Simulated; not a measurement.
## SbAs: strain energy, fitted

SbAs, R-3m, a = 4.099 Å, c = 10.076 Å. The structure is a COD entry; whether it is the stable form wasn't checked. The program: r2SCAN, PAW, 500 eV, Γ-centred 12×12×4 mesh on 6 atoms, Gaussian smearing 0.10 eV; no spin polarisation. Series: strain along c alone, the other axes held, atoms fixed by symmetry; x is the strain in per cent. y is the free energy over the unstrained cell, V0 = 24.438 Å³/atom.

```
x (%) y (meV/atom)
 -6.0             ?
 -4.0         12.53
 -2.0          2.84
  0.0          0.00
  2.0          3.27
  4.0         12.33
  6.0         26.84
```

Q: Fit y = c2 x² + c3 x³ to the other rows, turn c2 into a modulus, and predict the missing energy.

A: Least squares on the rows shown. y = 0.76980 x² − 0.0035990 x³. In eV per unit strain² c2 is 7.698; this is C33 with relaxed ions (E = ½ C33 V0 ε²): 2 × 7.698 × 160.2 / (24.438) = 101 GPa. The unstrained cell keeps some stress along the strain, worth a slope of 0.14 meV/atom per %, which the form leaves out. At x = -6.0 the fit asked for gives 28.49 meV/atom. The run gave 29.66 meV/atom, so the fit is 1.17 meV/atom too low, 3.9 % of the span of the series, against an rms of 0.19 meV/atom on the fitted rows. The row lies outside the fitted range. With a term in x⁴ added, a fit to the same known rows predicts 27.47 meV/atom, further off still.

Timing: 7 of the runs behind this (r2SCAN single point; inputs of 6 atoms) took 24 to 74 s of wall time each (median 25 s), on one thread of Arm Neoverse V2 or Intel Xeon 6975P-C (Granite Rapids). Launch command: `dft run input.yaml --threads 1 --pin off --max-ram 2560MiB --backend cpu --events-out ev --progress --plain --runs-dir out`. The hosts were shared, and the program was a development build.
